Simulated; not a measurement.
In2Au, 3 atoms in the cell. It takes space group Fm-3m (No. 225, cubic). Conventional cell: a = 6.502 Å, b = 6.502 Å, c = 6.502 Å, α = 90.00°, β = 90.00°, γ = 90.00°. Au (site symmetry m-3m) is surrounded by 8 In at 2.82 Å. Around In (site symmetry -43m) lie 4 Au at 2.82 Å. 

| Item | Value |
| --- | --- |
| Program | unnamed code |
| Task | band structure |
| Functional | LDA |
| Potentials or basis | built-in PAW |
| Cutoff | 420 eV (not typed: the program's choice for these potentials) |
| k mesh | 5 × 5 × 5 |
| Occupations | fermi-dirac, width 0.05 eV |
| Spin | spin-orbit coupling, no magnetisation |
| Path | [["G", "X", "W", "K", "G", "L", "U", "W", "L", "K"], ["U", "X"]] |
| Points for each segment of the path | 14 |

Potentials or basis: built-in PAW.

Launch:

```bash
$ dft run input.yaml --threads 2 --pin off --max-ram 5632MiB --backend cpu --events-out ev --progress --plain --runs-dir out
```

Hardware: 2 threads of Intel(R) Xeon(R) 6975P-C (Granite Rapids) (shared host).

How long does it take, and how much memory?

Run time: 28 s on 2 threads of Intel(R) Xeon(R) 6975P-C (Granite Rapids), with other jobs on the host, peak memory 0.81 GiB. Counts: scf iterations 11, plane waves 1363, k points 10, bands 52.
